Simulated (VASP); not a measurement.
HgS:

```
CELL_PARAMETERS angstrom
0.00000 2.74467 2.74467
2.74467 0.00000 2.74467
2.74467 2.74467 0.00000
ATOMIC_POSITIONS crystal
Hg 0.00000 0.00000 0.00000
S 0.50000 0.50000 0.50000
```

Measurements of this composition are mostly on another form, of space group No. 152.

```yaml
Program: VASP 6.6.1
Task: relaxation of cell and atoms
Functional: LDA
Potentials_or_basis: VASP PAW LDA potentials, release 64 (Hg, S)
Cutoff: 600 eV
k_mesh: 14 × 14 × 14
Occupations: gaussian, width 0.1 eV
Spin: no spin polarisation
```

At the start: pressure -3.3 GPa; volume 20.68 Å³/atom.

**Question.** How do energy, volume and symmetry change on relaxing?

**Answer.** Over 4 steps the energy falls by 8.7 meV/atom and the volume is 19.85 Å³/atom (-4.0 %); space group Fm-3m (No. 225, to 0.05 Å).

The path:
```tsv
step	energy change (eV)	largest force (eV/Å)	pressure (GPa)	volume (Å³)
1	0.0000	0.0000	-3.34	41.35
2	-0.0116	0.0000	2.18	38.82
3	-0.0175	0.0000	-0.07	39.73
4	-0.0175	0.0000	0.02	39.69
```

Final structure:
```cif
data_structure
_symmetry_space_group_name_H-M 'P 1'
_symmetry_Int_Tables_number 1
_cell_length_a 3.8290
_cell_length_b 3.8290
_cell_length_c 3.8290
_cell_angle_alpha 60.000
_cell_angle_beta 60.000
_cell_angle_gamma 60.000
_cell_volume 39.69
loop_
_atom_site_label
_atom_site_type_symbol
_atom_site_fract_x
_atom_site_fract_y
_atom_site_fract_z
_atom_site_occupancy
Hg1 Hg 0.00000 0.00000 0.00000 1
S1 S 0.50000 0.50000 0.50000 1
```

The LDA cell relaxation behind this (2 atoms in its input) needed 86 s of wall time on one MPI rank of Intel Xeon Platinum 8259CL (Skylake/Cascade Lake). The command was `mpirun -np 1 vasp_std > vasp.out`. The host was shared with other jobs, which can slow a run.
